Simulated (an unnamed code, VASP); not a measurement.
One calculation of TiPt3, two programs

```
CELL_PARAMETERS angstrom
3.89700 0.00000 0.00000
0.00000 3.89700 0.00000
0.00000 0.00000 3.89700
ATOMIC_POSITIONS crystal
Ti 0.00000 0.00000 0.00000
Pt 0.00000 0.50000 0.50000
Pt 0.50000 0.00000 0.50000
Pt 0.50000 0.50000 0.00000
```

Alike in both runs: task relaxation of cell and atoms; functional PBE; k mesh 6 × 6 × 6; occupations gaussian, width 0.1 eV; no spin polarisation.

|  | VASP | unnamed code |
| --- | --- | --- |
| version | VASP 6.6.1 | unnamed code |
| potentials or method | VASP PAW PBE potentials, release 64 (Ti_sv, Pt) | scalar-relativistic, plane waves, PAW |
| plane-wave cutoff (eV) | 600 | 420 |
| valence electrons in the cell | 42 | 66 |

|  | VASP | unnamed code | unnamed code less VASP |
| --- | --- | --- | --- |
| gap on the k mesh at the Fermi level, each at its own relaxed structure (eV) | none | none | - |
| relaxed volume (Å³/atom) | 15.38 | 15.39 | +0.006 |
| relaxed cell length with the largest relative difference (Å) | 3.948 | 3.948 | +0.0005 |
| energy change over the relaxation (meV/atom) | -17 | -18 | -1.1 |

A gap of «none» marks a metal or a gap that the smearing closes. The two sets of potentials don't hold the same shells in valence.

 The runs have no spin-orbit coupling, so splittings on Pt are missing. Zero-point motion and thermal expansion aren't in these numbers.

Time and hardware:

- unnamed code: 8.9 s of wall time on 1 thread of an Intel Xeon 6975P-C (Granite Rapids), started by `dft run input.yaml --threads 1 --pin off --max-ram 2560MiB --backend cpu --events-out ev --progress --plain --runs-dir out`.

Each run was timed once on a shared host, so it is rough. The unnamed code's time covers its whole relaxation, of 5 steps. The unnamed code was a development build. These times show the scale of the cost.
